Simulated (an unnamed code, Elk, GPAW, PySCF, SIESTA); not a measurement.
Cost and result for the bulk modulus of Pd

It takes space group Fm-3m (No. 225, cubic). Conventional cell: a = 3.893 Å, b = 3.893 Å, c = 3.893 Å, α = 90.00°, β = 90.00°, γ = 90.00°. Pd (site symmetry m-3m) is surrounded by 12 Pd at 2.75 Å.

| rung | level | program and potentials | cutoff (eV) | k mesh | smearing | core time | chip | bulk modulus (GPa) | notes |
| --- | --- | --- | --- | --- | --- | --- | --- | --- | --- |
| GGA + dispersion | BLYP+D3(zero damping) | GPAW, PAW data sets generated for this functional | 600 | 9 × 9 × 9 | fermi-dirac 0.05 | - | Intel Xeon Platinum 8488C Sapphire Rapids | 178.4 | - |
| GGA | PBE | GPAW, GPAW PAW data sets (gpaw-data 1.2.1) | 600 | 9 × 9 × 9 | fermi-dirac 0.05 | - | Intel Xeon Platinum 8488C Sapphire Rapids | 170.5 | - |
| LDA | LDA | unnamed code, all-electron LAPW, scalar-relativistic | - | 12 × 12 × 12 | fermi-dirac 0.05 | 33 s | Arm Neoverse V2 | (a) | - |
| non-local van der Waals functional | C09-vdW | GPAW, GPAW PAW data sets (gpaw-data 1.2.1) | 600 | 9 × 9 × 9 | fermi-dirac 0.05 | - | Intel Xeon Platinum 8488C Sapphire Rapids | 187.5 | potentials made for PBE |
| GGA + dispersion | PBEsol+D3(BJ) | GPAW, PAW data sets generated for this functional | 600 | 9 × 9 × 9 | fermi-dirac 0.05 | - | AMD EPYC 7B13 Zen 3 | 231.4 | - |
| GGA + dispersion | BLYP+D4 | GPAW, PAW data sets generated for this functional | 600 | 9 × 9 × 9 | fermi-dirac 0.05 | - | Intel Xeon Platinum 8488C Sapphire Rapids | (b) | - |
| GGA | PBEsol | SIESTA, files PseudoDojo sr-pbesol-0.4.1-standard, DZP (energy shift 0.003 Ry; two zetas on semicore shells) | - | 12 × 12 × 12 | fermi-dirac 0.05 | - | Arm Neoverse V2 | 196.6 | atomic basis |
| GGA | PBEsol | Elk, all-electron APW+lo, large basis | - | 12 × 12 × 12 | fermi-dirac 0.05 | - | Intel Xeon Platinum 8375C Ice Lake | (c) | - |
| GGA | PBEsol | PySCF, DZVP-MOLOPT-SR/GTH-PBE (potentials made for PBE) | - | 4 × 4 × 4 | fermi-dirac 0.05 | - | AMD EPYC 7R13 Zen 3 | 205.3 | coarse mesh; atomic basis; potentials made for PBE |
| GGA | PBEsol | PySCF, DZVP-MOLOPT-SR/GTH-PBE (potentials made for PBE) | - | 5 × 5 × 5 | fermi-dirac 0.05 | - | Intel Xeon 6975P-C Granite Rapids | 198.5 | coarse mesh; atomic basis; potentials made for PBE |
| LDA | LDA | PySCF, DZVP-MOLOPT-SR/GTH-PBE (potentials made for PBE) | - | 4 × 4 × 4 | fermi-dirac 0.05 | - | AMD EPYC 7R13 Zen 3 | 228.4 | coarse mesh; atomic basis; potentials made for PBE |

Times are single runs on shared hosts, so they are rough; meshes, cutoffs and the tasks' sizes weigh on the time. Task: equation of state. All rows: no spin polarisation. Smearing widths are in eV. The cell comes from a database and isn't always the measured one. For a metal such meshes aren't converged. Meshes differ between rows, which moves values too. Meshes are those of the run's cell of 1 atom unless a note names another. Runs on faulty files, with rough fits or with known faults for this quantity aren't shown. No row holds spin-orbit coupling.

Question: Estimate the values left out from the other rows.

Answer: (a) 229.0 GPa; (b) 166.2 GPa; (c) 205.0 GPa.
